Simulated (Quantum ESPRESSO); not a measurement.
# Si (P6/mmm) in Quantum ESPRESSO: further runs, part 2 of 2

Quantum ESPRESSO 7.5.

### 4 Phonons and electron-phonon coupling, LDA

pw.in

```
&CONTROL
  calculation = 'scf'
  prefix = 'pwscf'
  outdir = './tmp'
  pseudo_dir = './pseudo'
  tprnfor = .true.
  tstress = .true.
  disk_io = 'low'
/
&SYSTEM
  ibrav = 0
  celldm(1) = 8
  nat = 1
  ntyp = 1
  ecutwfc = 45
  ecutrho = 360
  nbnd = 7
  occupations = 'smearing'
  smearing = 'mp'
  degauss = 0.01999163
/
&ELECTRONS
  conv_thr = 2d-10
  electron_maxstep = 120
  mixing_beta = 0.5
/
ATOMIC_SPECIES
Si    28.0850 si_lda_v1.uspp.F.UPF
CELL_PARAMETERS alat
  0.6190135272521   0.0000000000000   0.0000000000000
 -0.3095067636379   0.5360814398846   0.0000000000000
  0.0000000000000   0.0000000000000   0.5825917904211
ATOMIC_POSITIONS crystal
Si     0.0000000000    0.0000000000    0.0000000000
K_POINTS automatic
8 8 8 0 0 0
```

relax.in

```
&CONTROL
  calculation = 'vc-relax'
  prefix = 'pwscf'
  outdir = './tmp'
  pseudo_dir = './pseudo'
  tprnfor = .true.
  tstress = .true.
  disk_io = 'low'
  nstep = 40
  forc_conv_thr = 0.0001
  etot_conv_thr = 1d-06
/
&SYSTEM
  ibrav = 0
  celldm(1) = 8
  nat = 1
  ntyp = 1
  ecutwfc = 45
  ecutrho = 360
  nbnd = 7
  occupations = 'smearing'
  smearing = 'mp'
  degauss = 0.01999163
/
&ELECTRONS
  conv_thr = 2d-10
  electron_maxstep = 120
  mixing_beta = 0.5
/
&IONS
  ion_dynamics = 'bfgs'
/
&CELL
  cell_dynamics = 'bfgs'
  press = 0
  press_conv_thr = 0.2
/
ATOMIC_SPECIES
Si    28.0850 si_lda_v1.uspp.F.UPF
CELL_PARAMETERS alat
  0.6190135272510   0.0000000000068   0.0000000000000
 -0.3095067636314   0.5360814398822   0.0000000000000
  0.0000000000000   0.0000000000000   0.5825917904211
ATOMIC_POSITIONS crystal
Si     0.0000000000    0.0000000000    0.0000000000
K_POINTS automatic
8 8 8 0 0 0
```

scf2.in

```
&CONTROL
  calculation = 'scf'
  prefix = 'pwscf'
  outdir = './tmp'
  pseudo_dir = './pseudo'
  tprnfor = .true.
  tstress = .true.
  disk_io = 'low'
/
&SYSTEM
  ibrav = 0
  celldm(1) = 8
  nat = 1
  ntyp = 1
  ecutwfc = 45
  ecutrho = 360
  nbnd = 7
  occupations = 'smearing'
  smearing = 'mp'
  degauss = 0.01999163
/
&ELECTRONS
  conv_thr = 1d-13
  electron_maxstep = 120
  mixing_beta = 0.5
  startingpot = 'file'
  startingwfc = 'file'
/
ATOMIC_SPECIES
Si    28.0850 si_lda_v1.uspp.F.UPF
CELL_PARAMETERS alat
  0.6228002082047   0.0000000000000   0.0000000000000
 -0.3114001041023   0.5393608017875   0.0000000000000
  0.0000000000000   0.0000000000000   0.5726297689963
ATOMIC_POSITIONS crystal
Si     0.0000000000    0.0000000000    0.0000000000
K_POINTS automatic
8 8 8 0 0 0
```

dense.in

```
&CONTROL
  calculation = 'scf'
  prefix = 'pwscf'
  outdir = './tmp'
  pseudo_dir = './pseudo'
  tprnfor = .true.
  tstress = .true.
  disk_io = 'low'
/
&SYSTEM
  ibrav = 0
  celldm(1) = 8
  nat = 1
  ntyp = 1
  ecutwfc = 45
  ecutrho = 360
  nbnd = 7
  occupations = 'smearing'
  smearing = 'mp'
  degauss = 0.01999163
  la2F = .true.
/
&ELECTRONS
  conv_thr = 1d-12
  electron_maxstep = 120
  mixing_beta = 0.5
  startingpot = 'file'
/
ATOMIC_SPECIES
Si    28.0850 si_lda_v1.uspp.F.UPF
CELL_PARAMETERS alat
  0.6228002082047   0.0000000000000   0.0000000000000
 -0.3114001041023   0.5393608017875   0.0000000000000
  0.0000000000000   0.0000000000000   0.5726297689963
ATOMIC_POSITIONS crystal
Si     0.0000000000    0.0000000000    0.0000000000
K_POINTS automatic
24 24 24 0 0 0
```

scf3.in

```
&CONTROL
  calculation = 'scf'
  prefix = 'pwscf'
  outdir = './tmp'
  pseudo_dir = './pseudo'
  tprnfor = .true.
  tstress = .true.
  disk_io = 'low'
/
&SYSTEM
  ibrav = 0
  celldm(1) = 8
  nat = 1
  ntyp = 1
  ecutwfc = 45
  ecutrho = 360
  nbnd = 7
  occupations = 'smearing'
  smearing = 'mp'
  degauss = 0.01999163
/
&ELECTRONS
  conv_thr = 1d-12
  electron_maxstep = 120
  mixing_beta = 0.5
  startingpot = 'file'
/
ATOMIC_SPECIES
Si    28.0850 si_lda_v1.uspp.F.UPF
CELL_PARAMETERS alat
  0.6228002082047   0.0000000000000   0.0000000000000
 -0.3114001041023   0.5393608017875   0.0000000000000
  0.0000000000000   0.0000000000000   0.5726297689963
ATOMIC_POSITIONS crystal
Si     0.0000000000    0.0000000000    0.0000000000
K_POINTS automatic
8 8 8 0 0 0
```

ph.in

```
phonon_bands of Si
&INPUTPH
  prefix = 'pwscf'
  outdir = './tmp'
  tr2_ph = 1d-18
  fildyn = 'dyn'
  niter_ph = 90
  alpha_mix(1) = 0.4
  ldisp = .true.
  nq1 = 4
  nq2 = 4
  nq3 = 4
  electron_phonon = 'interpolated'
  el_ph_sigma = 0.005
  el_ph_nsigma = 10
  fildvscf = 'dvscf'
/
```

q2r.in

```
&INPUT
  fildyn = 'dyn'
  zasr = 'crystal'
  flfrc = 'fc'
  la2F = .true.
/
```

matdyn.in

```
&INPUT
  asr = 'crystal'
  flfrc = 'fc'
  flfrq = 'freq'
  q_in_cryst_coord = .true.
  flvec = ' '
/
80
 0.0000000000  0.0000000000  0.0000000000
 0.0555555556  0.0000000000  0.0000000000
 0.1111111111  0.0000000000  0.0000000000
 0.1666666667  0.0000000000  0.0000000000
 0.2222222222  0.0000000000  0.0000000000
 0.2777777778  0.0000000000  0.0000000000
 0.3333333333  0.0000000000  0.0000000000
 0.3888888889  0.0000000000  0.0000000000
 0.4444444444  0.0000000000  0.0000000000
 0.5000000000  0.0000000000  0.0000000000
 0.4666666667  0.0666666667  0.0000000000
 0.4333333333  0.1333333333  0.0000000000
 0.4000000000  0.2000000000  0.0000000000
 0.3666666667  0.2666666667  0.0000000000
 0.3333333333  0.3333333333  0.0000000000
 0.3000000000  0.3000000000  0.0000000000
 0.2666666667  0.2666666667  0.0000000000
 0.2333333333  0.2333333333  0.0000000000
 0.2000000000  0.2000000000  0.0000000000
 0.1666666667  0.1666666667  0.0000000000
 0.1333333333  0.1333333333  0.0000000000
 0.1000000000  0.1000000000  0.0000000000
 0.0666666667  0.0666666667  0.0000000000
 0.0333333333  0.0333333333  0.0000000000
 0.0000000000  0.0000000000  0.0000000000
 0.0000000000  0.0000000000  0.0625000000
 0.0000000000  0.0000000000  0.1250000000
 0.0000000000  0.0000000000  0.1875000000
 0.0000000000  0.0000000000  0.2500000000
 0.0000000000  0.0000000000  0.3125000000
 0.0000000000  0.0000000000  0.3750000000
 0.0000000000  0.0000000000  0.4375000000
 0.0000000000  0.0000000000  0.5000000000
 0.0555555556  0.0000000000  0.5000000000
 0.1111111111  0.0000000000  0.5000000000
 0.1666666667  0.0000000000  0.5000000000
 0.2222222222  0.0000000000  0.5000000000
 0.2777777778  0.0000000000  0.5000000000
 0.3333333333  0.0000000000  0.5000000000
 0.3888888889  0.0000000000  0.5000000000
 0.4444444444  0.0000000000  0.5000000000
 0.5000000000  0.0000000000  0.5000000000
 0.4666666667  0.0666666667  0.5000000000
 0.4333333333  0.1333333333  0.5000000000
 0.4000000000  0.2000000000  0.5000000000
 0.3666666667  0.2666666667  0.5000000000
 0.3333333333  0.3333333333  0.5000000000
 0.3055555556  0.3055555556  0.5000000000
 0.2777777778  0.2777777778  0.5000000000
 0.2500000000  0.2500000000  0.5000000000
 0.2222222222  0.2222222222  0.5000000000
 0.1944444444  0.1944444444  0.5000000000
 0.1666666667  0.1666666667  0.5000000000
 0.1388888889  0.1388888889  0.5000000000
 0.1111111111  0.1111111111  0.5000000000
 0.0833333333  0.0833333333  0.5000000000
 0.0555555556  0.0555555556  0.5000000000
 0.0277777778  0.0277777778  0.5000000000
 0.0000000000  0.0000000000  0.5000000000
 0.5000000000  0.0000000000  0.5000000000
 0.5000000000  0.0000000000  0.4444444444
 0.5000000000  0.0000000000  0.3888888889
 0.5000000000  0.0000000000  0.3333333333
 0.5000000000  0.0000000000  0.2777777778
 0.5000000000  0.0000000000  0.2222222222
 0.5000000000  0.0000000000  0.1666666667
 0.5000000000  0.0000000000  0.1111111111
 0.5000000000  0.0000000000  0.0555555556
 0.5000000000  0.0000000000  0.0000000000
 0.3333333333  0.3333333333  0.0000000000
 0.3333333333  0.3333333333  0.0500000000
 0.3333333333  0.3333333333  0.1000000000
 0.3333333333  0.3333333333  0.1500000000
 0.3333333333  0.3333333333  0.2000000000
 0.3333333333  0.3333333333  0.2500000000
 0.3333333333  0.3333333333  0.3000000000
 0.3333333333  0.3333333333  0.3500000000
 0.3333333333  0.3333333333  0.4000000000
 0.3333333333  0.3333333333  0.4500000000
 0.3333333333  0.3333333333  0.5000000000
```

matdyn_dos.in

```
&INPUT
  asr = 'crystal'
  flfrc = 'fc'
  dos = .true.
  fldos = 'phdos'
  nk1 = 12
  nk2 = 12
  nk3 = 12
  deltaE = 1
  flvec = ' '
  flfrq = ' '
/
```

matdyn_a2f.in

```
&INPUT
  asr = 'crystal'
  flfrc = 'fc'
  la2F = .true.
  dos = .true.
  fldos = 'dos2'
  nk1 = 10
  nk2 = 10
  nk3 = 10
  ndos = 60
  el_ph_nsigma = 10
  flfrq = 'dosfreq2'
  flvec = ' '
/
```

matdyn_mesh.in

```
&INPUT
  asr = 'crystal'
  flfrc = 'fc'
  flfrq = 'mesh'
  q_in_cryst_coord = .true.
  flvec = ' '
/
1000
 0.05000000  0.05000000  0.05000000
 0.05000000  0.05000000  0.15000000
 0.05000000  0.05000000  0.25000000
[... 997 further points of the even 10 x 10 x 10 mesh, shifted by half a step ...]
```

Potentials or basis: GBRV 1.5 LDA.

Started as:

```console
$ OMP_NUM_THREADS=1 pw.x -in pw.in > pw.out
$ OMP_NUM_THREADS=1 pw.x -in relax.in > relax.out
$ OMP_NUM_THREADS=1 pw.x -in scf2.in > scf2.out
$ OMP_NUM_THREADS=1 pw.x -in dense.in > dense.out
$ OMP_NUM_THREADS=1 pw.x -in scf3.in > scf3.out
$ OMP_NUM_THREADS=1 ph.x -in ph.in > ph.out
$ OMP_NUM_THREADS=1 q2r.x -in q2r.in > q2r.out
$ OMP_NUM_THREADS=1 matdyn.x -in matdyn.in > matdyn.out
$ OMP_NUM_THREADS=1 matdyn.x -in matdyn_dos.in > matdyn_dos.out
$ OMP_NUM_THREADS=1 matdyn.x -in matdyn_a2f.in > matdyn_a2f.out
$ OMP_NUM_THREADS=1 matdyn.x -in matdyn_mesh.in > matdyn_mesh.out
```

pw.out:

```text
This program is part of the open-source Quantum ESPRESSO suite
     for quantum simulation of materials; please cite
[... 9 lines left out ...]
     --------------------
     sticks:   dense  smooth     PW     G-vecs:    dense   smooth      PW
     Sum         595     301    109                11351     4039     767

     Using Slab Decomposition

     bravais-lattice index     =            0
     lattice parameter (alat)  =       8.0000  a.u.
     unit-cell volume          =      98.9841 (a.u.)^3
     number of atoms/cell      =            1
     number of atomic types    =            1
     number of electrons       =         4.00
     number of Kohn-Sham states=            7
     kinetic-energy cutoff     =      45.0000  Ry
     charge density cutoff     =     360.0000  Ry
     scf convergence threshold =      2.0E-10
     mixing beta               =       0.5000
     number of iterations used =            8  plain     mixing
     Exchange-correlation= SLA  PZ   NOGX NOGC
                           (   1   1   0   0   0   0   0)

     celldm(1)=   8.000000  celldm(2)=   0.000000  celldm(3)=   0.000000
     celldm(4)=   0.000000  celldm(5)=   0.000000  celldm(6)=   0.000000

     crystal axes: (cart. coord. in units of alat)
               a(1) = (   0.619014   0.000000   0.000000 )
               a(2) = (  -0.309507   0.536081   0.000000 )
               a(3) = (   0.000000   0.000000   0.582592 )

     reciprocal axes: (cart. coord. in units 2 pi/alat)
               b(1) = (  1.615474  0.932694 -0.000000 )
[... 87 lines left out ...]
     Starting wfcs are    4 randomized atomic wfcs +    3 random wfcs

     Self-consistent Calculation

     iteration #  1     ecut=    45.00 Ry     beta= 0.50
     Davidson diagonalization with overlap
     ethr =  1.00E-02,  avg # of iterations =  5.8

     Threshold (ethr) on eigenvalues was too large:
     Diagonalizing with lowered threshold

     Davidson diagonalization with overlap
     ethr =  1.09E-04,  avg # of iterations =  2.6

     total energy              =      -9.61403508 Ry
     estimated scf accuracy    <       0.00429752 Ry
[... 29 lines left out ...]
     iteration #  6     ecut=    45.00 Ry     beta= 0.50
     Davidson diagonalization with overlap
     ethr =  4.52E-11,  avg # of iterations =  1.9

     End of self-consistent calculation

          k = 0.0000 0.0000 0.0000 (   513 PWs)   bands (ev):

    -4.1042  17.5269  17.9158  20.2109  20.2109  22.2467  22.2467

          k = 0.0000 0.0000 0.2146 (   490 PWs)   bands (ev):
[... 87 lines left out ...]
          k = 0.0000-0.9327 0.6437 (   510 PWs)   bands (ev):

     5.5643   6.0101  10.8979  13.2851  17.6684  21.1782  24.0552

          k = 0.0000-0.9327-0.8582 (   508 PWs)   bands (ev):

     7.0826   7.8718   8.0599  11.4978  18.7006  22.3307  22.3910

          k = 0.2019 0.3498 0.0000 (   497 PWs)   bands (ev):

    -2.7961  13.1156  14.3241  19.0038  20.1850  23.2888  25.9801
[... 93 lines left out ...]
          k = 0.4039 0.9327-0.8582 (   498 PWs)   bands (ev):

     8.2905   8.6874   9.1719  12.2812  12.8157  15.5246  30.0179

     the Fermi energy is     9.8355 ev

!    total energy              =      -9.61400219 Ry
     estimated scf accuracy    <          1.8E-11 Ry
     smearing contrib. (-TS)   =      -0.00034597 Ry
     internal energy E=F+TS    =      -9.61365623 Ry

     The total energy is F=E-TS. E is the sum of the following terms:
     one-electron contribution =       4.56219673 Ry
     hartree contribution      =       0.08567965 Ry
     xc contribution           =      -4.36738266 Ry
     ewald contribution        =      -9.89414993 Ry

     convergence has been achieved in   6 iterations

     Forces acting on atoms (cartesian axes, Ry/au):

     atom    1 type  1   force =     0.00000000    0.00000000    0.00000000

     Total force =     0.000000     Total SCF correction =     0.000000

     Computing stress (Cartesian axis) and pressure

          total   stress  (Ry/bohr**3)                   (kbar)     P=       -7.82
   0.00008056   0.00000000   0.00000000           11.85        0.00        0.00
   0.00000000   0.00008056   0.00000000            0.00       11.85        0.00
   0.00000000   0.00000000  -0.00032058            0.00        0.00      -47.16

=------------------------------------------------------------------------------=
   JOB DONE.
=------------------------------------------------------------------------------=
```

Wall time 8.2 min (1 thread of Arm Neoverse V1, shared host); peak memory 0.1 GiB.

What came out:

| Quantity | Value |
| --- | --- |
| Free energy | -130.8102 eV |
| Relaxed volume | 14.59 Å³/atom |
| Relaxed cell | a = 2.637 Å, b = 2.637 Å, c = 2.424 Å, α = 90.00°, β = 90.00°, γ = 120.00° |
| Space group after relaxing (to 0.05 Å) | P6/mmm (No. 191) |
| Pressure after relaxing | 0.0 GPa |
| Band gap on the k mesh | none (metal or under the smearing width) |
| Highest phonon frequency | 438 cm⁻¹ |
| Most unstable mode | 56i cm⁻¹ |

Step by step:
| step | energy change (eV) | largest force (eV/Å) | pressure (GPa) | volume (Å³) |
| --- | --- | --- | --- | --- |
| 1 | 0.0000 | 0.0000 | -0.78 | 14.67 |
| 2 | -0.0033 | 0.0000 | -0.23 | 14.61 |
| 3 | -0.0050 | 0.0000 | 0.14 | 14.57 |
| 4 | -0.0050 | 0.0000 | 0.08 | 14.58 |
| 5 | -0.0050 | 0.0000 | 0.03 | 14.59 |
| 6 | -0.0050 | 0.0000 | 0.00 | 14.59 |

Final structure:
```
CELL_PARAMETERS angstrom
2.63657 0.00000 0.00000
-1.31829 2.28334 0.00000
0.00000 0.00000 2.42418
ATOMIC_POSITIONS crystal
Si 0.00000 0.00000 0.00000
```

Levels at points of the mesh, in eV from the Fermi level:
```csv
k point,band 1,band 2,band 3,band 4,band 5,band 6,band 7
"(0.00, 0.00, 0.00)",-14.04,7.84,8.79,9.92,9.92,12.12,12.12
"(0.00, 0.00, -0.50)",-8.83,-7.10,13.72,13.72,15.06,15.06,16.15
"(0.00, -0.50, 0.00)",-7.73,-6.73,4.92,6.45,13.44,15.85,17.11
"(0.00, -0.50, -0.50)",-2.60,-2.19,-1.66,1.58,8.81,12.23,12.51
```

Phonon frequencies in cm⁻¹ (negative: imaginary):
```tsv
q point	frequencies
(0.000, 0.000, 0.000)	0 0 0
(0.389, 0.000, 0.000)	130 142 243
(0.333, 0.333, 0.000)	161 278 278
(0.100, 0.100, 0.000)	54 94 177
(0.000, 0.000, 0.250)	111 111 349
(0.167, 0.000, 0.500)	121 193 404
(0.467, 0.067, 0.500)	51 150 357
(0.250, 0.250, 0.500)	162 208 409
(0.056, 0.056, 0.500)	118 150 415
(0.500, 0.000, 0.278)	90 234 340
(0.333, 0.333, 0.050)	173 274 274
(0.333, 0.333, 0.400)	200 200 420
```

Phonon frequencies at the corners of the path (cm⁻¹, interpolated; i marks imaginary ones):
```csv
point,frequencies
Γ,0 0 0
M,145 145 240
K,161 278 278
A,110 110 421
L,56i 146 346
H,202 202 438
```

Phonon states per cell in windows of 25 cm⁻¹ (negative: imaginary):
| from (cm⁻¹) | total |
| --- | --- |
| -50 | 0.00 |
| -25 | 0.00 |
| 0 | 0.01 |
| 25 | 0.02 |
| 50 | 0.04 |
| 75 | 0.08 |
| 100 | 0.24 |
| 125 | 0.33 |
| 150 | 0.34 |
| 175 | 0.39 |
| 200 | 0.44 |
| 225 | 0.25 |
| 250 | 0.21 |
| 275 | 0.07 |
| 300 | 0.07 |
| 325 | 0.10 |
| 350 | 0.19 |
| 375 | 0.16 |
| 400 | 0.05 |
| 425 | 0.00 |

Caveat: the k mesh is coarse; the mesh is thin for the phonons of a metal; some modes are imaginary; λ from interpolated matrix elements is rough: modes that symmetry makes equal can differ by tens of percent.
